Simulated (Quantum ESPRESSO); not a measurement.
# CdO2 (P-3m1) in Quantum ESPRESSO: a series of runs, part 2 of 2

Quantum ESPRESSO 7.5. The steps go on from the part before.

## 4. Relaxation of cell and atoms, PBEsol, target pressure 20 GPa, at which the enthalpy is minimised

pw.in

```
&CONTROL
  calculation = 'vc-relax'
  prefix = 'pwscf'
  outdir = './tmp'
  pseudo_dir = './pseudo'
  tprnfor = .true.
  tstress = .true.
  disk_io = 'low'
  nstep = 40
  forc_conv_thr = 0.0004
  etot_conv_thr = 1d-05
/
&SYSTEM
  ibrav = 0
  celldm(1) = 8
  nat = 3
  ntyp = 2
  ecutwfc = 52
  ecutrho = 414
  nbnd = 19
  occupations = 'smearing'
  smearing = 'fd'
  degauss = 0.00367493
/
&ELECTRONS
  conv_thr = 6d-10
  electron_maxstep = 120
  mixing_beta = 0.5
/
&IONS
  ion_dynamics = 'bfgs'
/
&CELL
  cell_dynamics = 'bfgs'
  press = 200
  press_conv_thr = 0.3
/
ATOMIC_SPECIES
Cd   112.4140 cd_pbesol_v1.uspp.F.UPF
O     15.9990 o_pbesol_v1.2.uspp.F.UPF
CELL_PARAMETERS alat
  0.8211402306677   0.0000000000000   0.0000000000000
 -0.4105701153339   0.7111282998097   0.0000000000000
  0.0000000000000   0.0000000000000   0.9798409480166
ATOMIC_POSITIONS crystal
Cd     0.0000000000    0.0000000000    0.0000000000
O      0.3333333333    0.6666666667    0.2442190000
O      0.6666666667    0.3333333333    0.7557810000
K_POINTS automatic
9 9 7 0 0 0
```

Potentials or basis: GBRV 1.5 PBEsol.

Launch:

```
$ OMP_NUM_THREADS=1 mpirun -n 2 pw.x -nk 2 -in pw.in > pw.out
```

pw.out:

```text
This program is part of the open-source Quantum ESPRESSO suite
     for quantum simulation of materials; please cite
[... 13 lines left out ...]
     --------------------
     sticks:   dense  smooth     PW     G-vecs:    dense   smooth      PW
     Sum        1237     613    187                41619    14819    2473

     Using Slab Decomposition

     bravais-lattice index     =            0
     lattice parameter (alat)  =       8.0000  a.u.
     unit-cell volume          =     292.9482 (a.u.)^3
     number of atoms/cell      =            3
     number of atomic types    =            2
     number of electrons       =        24.00
     number of Kohn-Sham states=           19
     kinetic-energy cutoff     =      52.0000  Ry
     charge density cutoff     =     414.0000  Ry
     scf convergence threshold =      6.0E-10
     mixing beta               =       0.5000
     number of iterations used =            8  plain     mixing
     energy convergence thresh.=      1.0E-05
     force convergence thresh. =      4.0E-04
     press convergence thresh. =      3.0E-01
     Exchange-correlation= SLA  PW   PSX  PSC
                           (   1   4  10   8   0   0   0)
     nstep                     =           40

     celldm(1)=   8.000000  celldm(2)=   0.000000  celldm(3)=   0.000000
     celldm(4)=   0.000000  celldm(5)=   0.000000  celldm(6)=   0.000000

     crystal axes: (cart. coord. in units of alat)
               a(1) = (   0.821140   0.000000   0.000000 )
               a(2) = (  -0.410570   0.711128   0.000000 )
               a(3) = (   0.000000   0.000000   0.979841 )

     reciprocal axes: (cart. coord. in units 2 pi/alat)
               b(1) = (  1.217819  0.703108 -0.000000 )
               b(2) = (  0.000000  1.406216  0.000000 )
               b(3) = (  0.000000 -0.000000  1.020574 )

     PseudoPot. # 1 for Cd read from file:
     cd_pbesol_v1.uspp.F.UPF
     Pseudo is Ultrasoft + core correction, Zval = 12.0
     Generated by new atomic code, or converted to UPF format
     Using radial grid of  889 points,  6 beta functions with:
                l(1) =   0
                l(2) =   0
                l(3) =   1
                l(4) =   1
                l(5) =   2
                l(6) =   2
     Q(r) pseudized with  6 coefficients,  rinner =    1.000   1.000   1.000
                                                       1.000   1.000

     PseudoPot. # 2 for O  read from file:
     o_pbesol_v1.2.uspp.F.UPF
     Pseudo is Ultrasoft + core correction, Zval =  6.0
     Generated by new atomic code, or converted to UPF format
     Using radial grid of  737 points,  5 beta functions with:
                l(1) =   0
                l(2) =   0
                l(3) =   1
                l(4) =   1
                l(5) =   2
     Q(r) pseudized with  8 coefficients,  rinner =    0.900   0.900   0.900
                                                       0.900   0.900

     atomic species   valence    mass     pseudopotential
     Cd               12.00   112.41400     Cd( 1.00)
     O                 6.00    15.99900     O ( 1.00)

     12 Sym. Ops., with inversion, found

   Cartesian axes

     site n.     atom                  positions (alat units)
         1        Cd     tau(   1) = (   0.0000000   0.0000000   0.0000000  )
         2        O      tau(   2) = (  -0.0000000   0.4740855   0.2392958  )
         3        O      tau(   3) = (   0.4105701   0.2370428   0.7405452  )

     number of k points=    69  Fermi-Dirac smearing, width (Ry)=  0.0037
                       cart. coord. in units 2pi/alat
        k(    1) = (   0.0000000   0.0000000   0.0000000), wk =   0.0035273
        k(    2) = (   0.0000000   0.0000000   0.1457963), wk =   0.0070547
        k(    3) = (   0.0000000   0.0000000   0.2915925), wk =   0.0070547
        k(    4) = (   0.0000000   0.0000000   0.4373888), wk =   0.0070547
        k(    5) = (   0.0000000   0.1562462   0.0000000), wk =   0.0211640
        k(    6) = (   0.0000000   0.1562462   0.1457963), wk =   0.0211640
[... 61 lines left out ...]
        k(   68) = (  -0.2706264   0.6249849  -0.2915925), wk =   0.0423280
        k(   69) = (  -0.2706264   0.6249849  -0.4373888), wk =   0.0423280

     Dense  grid:    41619 G-vectors     FFT dimensions: (  45,  45,  54)

     Smooth grid:    14819 G-vectors     FFT dimensions: (  32,  32,  36)

     Initial potential from superposition of free atoms

     starting charge      23.5000, renormalised to      24.0000

     negative rho (up, down):  2.104E-02 0.000E+00
     Starting wfcs are   17 randomized atomic wfcs +    2 random wfcs

     Self-consistent Calculation

     iteration #  1     ecut=    52.00 Ry     beta= 0.50
     Davidson diagonalization with overlap
     ethr =  1.00E-02,  avg # of iterations =  5.3

     negative rho (up, down):  2.025E-02 0.000E+00
[... 76 lines left out ...]
     iteration # 10     ecut=    52.00 Ry     beta= 0.50
     Davidson diagonalization with overlap
     ethr =  1.40E-11,  avg # of iterations =  4.6

     negative rho (up, down):  2.111E-02 0.000E+00

     End of self-consistent calculation

          k = 0.0000 0.0000 0.0000 (  1847 PWs)   bands (ev):

   -12.3191 -10.8795  -2.4899  -2.4899  -2.1273  -1.5134  -1.5134   2.5683
     3.7854   3.7854   4.7072   4.7072   4.7821   7.9623  13.1027  18.2484
    18.2484  19.2840  23.0027
[... 405 lines left out ...]
   -11.4417 -11.4360  -2.0225  -1.9551  -1.5479  -1.4063  -1.3437   1.3692
     1.8947   2.4428   3.1508   4.8458   5.1241  12.4312  13.7109  15.6535
    17.1665  18.5102  19.9767

     the Fermi energy is     4.7603 ev

!    total energy              =    -178.62657071 Ry
     estimated scf accuracy    <          3.3E-10 Ry
     smearing contrib. (-TS)   =      -0.00292629 Ry
     internal energy E=F+TS    =    -178.62364442 Ry

     The total energy is F=E-TS. E is the sum of the following terms:
     one-electron contribution =     -48.08653107 Ry
     hartree contribution      =      42.29718547 Ry
     xc contribution           =     -52.94370811 Ry
     ewald contribution        =    -119.89059071 Ry

     convergence has been achieved in  10 iterations

     negative rho (up, down):  2.111E-02 0.000E+00

     Forces acting on atoms (cartesian axes, Ry/au):

     atom    1 type  1   force =     0.00000000   -0.00000000    0.00000000
     atom    2 type  2   force =     0.00000000    0.00000000   -0.01060968
     atom    3 type  2   force =     0.00000000    0.00000000    0.01060968

     Total force =     0.015004     Total SCF correction =     0.000005

     Computing stress (Cartesian axis) and pressure

     negative rho (up, down):  2.111E-02 0.000E+00
          total   stress  (Ry/bohr**3)                   (kbar)     P=     -107.89
  -0.00077101  -0.00000000  -0.00000000         -113.42       -0.00       -0.00
  -0.00000000  -0.00077101  -0.00000000           -0.00     -113.42       -0.00
  -0.00000000  -0.00000000  -0.00065832           -0.00       -0.00      -96.84

     BFGS Geometry Optimization
     Energy error            =      1.1E-01 Ry
     Gradient error          =      1.1E-02 Ry/Bohr
     Cell gradient error     =      3.1E+02 kbar

     number of scf cycles    =   1
     number of bfgs steps    =   0

     enthalpy           new  =    -178.2282864290 Ry

     new trust radius        =       0.1823327615 bohr
     new conv_thr            =       0.0000000006 Ry

     new unit-cell volume =    249.32571 a.u.^3 (    36.94626 Ang^3 )
     density =      6.49056 g/cm^3

CELL_PARAMETERS (alat=  8.00000000)
   0.777402462  -0.000000000  -0.000000000
  -0.388701231   0.673250281  -0.000000000
  -0.000000000  -0.000000000   0.930410585

ATOMIC_POSITIONS (crystal)
Cd               0.0000000000       -0.0000000000        0.0000000000
O                0.3333333333        0.6666666667        0.2428655049
O                0.6666666667        0.3333333333        0.7571344951

     NEW-OLD atomic charge density approx. for the potential
     New effective cutoffs (rho, wfc):  461.47   58.01

     negative rho (up, down):  2.047E-02 0.000E+00

     Self-consistent Calculation

[... 86 further cycles ...]
     iteration #  2     ecut=    52.00 Ry     beta= 0.50
     Davidson diagonalization with overlap
     ethr =  1.12E-03,  avg # of iterations =  2.0

     negative rho (up, down):  2.032E-02 0.000E+00
[... 76 lines left out ...]
     iteration # 11     ecut=    52.00 Ry     beta= 0.50
     Davidson diagonalization with overlap
     ethr =  1.00E-13,  avg # of iterations =  3.4

     negative rho (up, down):  2.072E-02 0.000E+00

     End of self-consistent calculation

          k = 0.0000 0.0000 0.0000 (  1317 PWs)   bands (ev):

    -8.8653  -5.3235   2.0177   2.0177   2.2050   3.6308   3.6308   7.8043
     9.0698   9.0698   9.6082   9.6082  10.2043  14.2262  19.9500  24.5751
    24.5751  27.8072  32.6598
[... 405 lines left out ...]
    -7.0997  -6.6849   2.3420   2.5827   3.4444   3.8305   3.8687   5.6321
     6.4134   7.0064   7.9051  10.7164  11.2261  18.9952  19.9971  22.5623
    23.8409  27.8089  29.8355

     the Fermi energy is    10.5025 ev

!    total energy              =    -178.62881268 Ry
     estimated scf accuracy    <          1.5E-12 Ry
     smearing contrib. (-TS)   =      -0.00131535 Ry
     internal energy E=F+TS    =    -178.62749733 Ry

     The total energy is F=E-TS. E is the sum of the following terms:
     one-electron contribution =     -13.10298708 Ry
     hartree contribution      =      29.29380732 Ry
     xc contribution           =     -53.32389269 Ry
     ewald contribution        =    -141.49442488 Ry

     convergence has been achieved in  11 iterations

     negative rho (up, down):  2.072E-02 0.000E+00

     Forces acting on atoms (cartesian axes, Ry/au):

     atom    1 type  1   force =     0.00000000    0.00000000    0.00000000
     atom    2 type  2   force =    -0.00000000   -0.00000000   -0.00000527
     atom    3 type  2   force =     0.00000000    0.00000000    0.00000527

     Total force =     0.000007     Total SCF correction =     0.000001
     SCF correction compared to forces is large: reduce conv_thr to get better values

     Computing stress (Cartesian axis) and pressure

     negative rho (up, down):  2.072E-02 0.000E+00
          total   stress  (Ry/bohr**3)                   (kbar)     P=      195.54
   0.00134474   0.00000000  -0.00000000          197.82        0.00       -0.00
   0.00000000   0.00134474  -0.00000000            0.00      197.82       -0.00
  -0.00000000  -0.00000000   0.00129836           -0.00       -0.00      191.00

=------------------------------------------------------------------------------=
   JOB DONE.
=------------------------------------------------------------------------------=
```

Hardware: 2 MPI ranks of Intel Xeon 6975P-C (Granite Rapids), shared host.

Results:

| Property | Result |
| --- | --- |
| Free energy | -2430.3688 eV |
| Relaxed volume | 10.17 Å³/atom |
| Relaxed cell | a = 3.276 Å, b = 3.276 Å, c = 3.281 Å, α = 90.00°, β = 90.00°, γ = 120.00° |
| Space group after relaxing (to 0.05 Å) | P-3m1 (No. 164) |
| Energy change on relaxing (the enthalpy is what falls) | -32.7 meV/atom |
| Ionic steps | 14 |
| Pressure after relaxing | 19.6 GPa |
| Band gap on the k mesh | none (metal or under the smearing width) |

Stress tensor (GPa, compression positive):
```
19.78  0.00  0.00
 0.00 19.78  0.00
 0.00  0.00 19.10
```

Step by step:
```csv
step,energy change (eV),largest force (eV/Å),pressure (GPa),volume (Å³)
1,0.0000,0.2728,-10.79,43.41
2,-0.1569,0.7753,5.79,36.95
3,0.2233,1.8860,30.25,32.25
4,0.0307,1.5437,23.92,32.48
5,-0.0427,1.3388,22.70,32.03
6,-0.0842,0.9761,22.71,31.22
7,-0.0355,0.2619,23.58,30.08
8,-0.0826,0.1558,20.73,30.41
9,-0.0993,0.0749,19.56,30.53
10,-0.1042,0.0316,19.27,30.56
11,-0.1045,0.0042,19.35,30.56
12,-0.1004,0.0119,19.79,30.52
13,-0.0987,0.0041,19.95,30.51
14,-0.0981,0.0001,20.00,30.50
```

Final structure:
```
Cd O
1.0
     3.27638    0.00000    0.00000
    -1.63819    2.83743    0.00000
     0.00000    0.00000    3.28097
Cd O
1 2
Cartesian
  0.0000 0.0000 0.0000
  0.0000 1.8916 0.9880
  1.6382 0.9458 2.2930
```

Caveat: the volume moved by over 15 % at a fixed basis, so the end points are rough.

## 5. Relaxation of cell and atoms, PBEsol, target pressure 30 GPa, at which the enthalpy is minimised

pw.in

```
&CONTROL
  calculation = 'vc-relax'
  prefix = 'pwscf'
  outdir = './tmp'
  pseudo_dir = './pseudo'
  tprnfor = .true.
  tstress = .true.
  disk_io = 'low'
  nstep = 40
  forc_conv_thr = 0.0004
  etot_conv_thr = 1d-05
/
&SYSTEM
  ibrav = 0
  A = 3.47622958
  nat = 3
  ntyp = 2
  ecutwfc = 52
  ecutrho = 414
  nbnd = 19
  occupations = 'smearing'
  smearing = 'fd'
  degauss = 0.00367493
/
&ELECTRONS
  conv_thr = 6d-10
  electron_maxstep = 120
  mixing_beta = 0.5
/
&IONS
  ion_dynamics = 'bfgs'
/
&CELL
  cell_dynamics = 'bfgs'
  press = 300
  press_conv_thr = 0.3
/
ATOMIC_SPECIES
Cd   112.4140 cd_pbesol_v1.uspp.F.UPF
O     15.9990 o_pbesol_v1.2.uspp.F.UPF
CELL_PARAMETERS alat
   0.9999999989    0.0000000000    0.0000000000
  -0.4999999995    0.8660254028    0.0000000000
   0.0000000000    0.0000000000    1.1932687139
ATOMIC_POSITIONS alat
Cd     0.0000000000    0.0000000000    0.0000000000
O     -0.0000000001    0.5773502686    0.2914188920
O      0.4999999995    0.2886751342    0.9018498218
K_POINTS automatic
9 9 7 0 0 0
```

Launch:

```
$ OMP_NUM_THREADS=1 mpirun -n 2 pw.x -nk 2 -in pw.in > pw.out
```

2 MPI ranks of Intel Xeon 6975P-C (Granite Rapids), shared host.

It converged, with:

- Free energy: -2430.1499 eV
- Relaxed volume: 9.70 Å³/atom
- Relaxed cell: a = 3.257 Å, b = 3.257 Å, c = 3.170 Å, α = 90.00°, β = 90.00°, γ = 120.00°
- Space group after relaxing (to 0.05 Å): P-3m1 (No. 164)
- Energy change on relaxing (the enthalpy is what falls): +39.0 meV/atom
- Ionic steps: 12
- Pressure after relaxing: 29.5 GPa
- Band gap on the k mesh: none (metal or under the smearing width)

Stress tensor (GPa, compression positive):
```
29.66  0.00  0.00
 0.00 29.66  0.00
 0.00  0.00 29.08
```

Step by step:
| step | energy change (eV) | largest force (eV/Å) | pressure (GPa) | volume (Å³) |
| --- | --- | --- | --- | --- |
| 1 | 0.0000 | 0.2728 | -10.79 | 43.41 |
| 2 | -0.0320 | 1.2453 | 15.20 | 34.99 |
| 3 | 0.4739 | 2.3051 | 41.45 | 30.85 |
| 4 | 0.3303 | 1.9607 | 39.90 | 30.10 |
| 5 | 0.2492 | 1.3534 | 39.03 | 29.27 |
| 6 | 0.1532 | 0.2835 | 32.08 | 28.96 |
| 7 | 0.1117 | 0.1517 | 29.54 | 29.16 |
| 8 | 0.1224 | 0.0694 | 29.68 | 29.09 |
| 9 | 0.1203 | 0.0132 | 29.61 | 29.10 |
| 10 | 0.1190 | 0.0081 | 29.76 | 29.10 |
| 11 | 0.1172 | 0.0074 | 29.97 | 29.11 |
| 12 | 0.1169 | 0.0016 | 29.99 | 29.11 |

Final structure:
```yaml
crystal:
  lattice:
    - [3.25661, 0.00000, 0.00000]
    - [-1.62830, 2.82031, 0.00000]
    - [0.00000, 0.00000, 3.16971]
  atoms:
    - { symbol: Cd, position: [0.00000, 0.00000, 0.00000] }
    - { symbol: O, position: [0.33333, 0.66667, 0.30555] }
    - { symbol: O, position: [0.66667, 0.33333, 0.69445] }
```

Levels at points of the mesh, in eV from the Fermi level:
```
           k point  band 8  band 9  band 10  band 11  band 12  band 13  band 14  band 15  band 16  band 17
(0.00, 0.00, 0.00)   -2.69   -1.54    -1.54    -1.02    -1.02    -0.38     3.89     9.72    14.10    14.10
```

Caveat: the volume moved by over 15 % at a fixed basis, so the end points are rough.

## 6. Overview

| cell | gap on the mesh (eV) | pressure (GPa) |
| --- | --- | --- |
| relaxed to 5 GPa | none | 4.8 |
| relaxed to 10 GPa | none | 9.7 |
| relaxed to 20 GPa | none | 19.6 |
| relaxed to 30 GPa | none | 29.5 |

Alike in all rows: task relaxation of cell and atoms; level PBEsol; potentials or basis GBRV 1.5 PBEsol; no spin polarisation; k mesh 9 × 9 × 7; cutoff (eV) 707; smearing fermi-dirac 0.05 eV.

Caveats: the volume moved by over 15 % at a fixed basis, so the end points are rough.

Absolute energies hang on the potentials; compare differences alone.
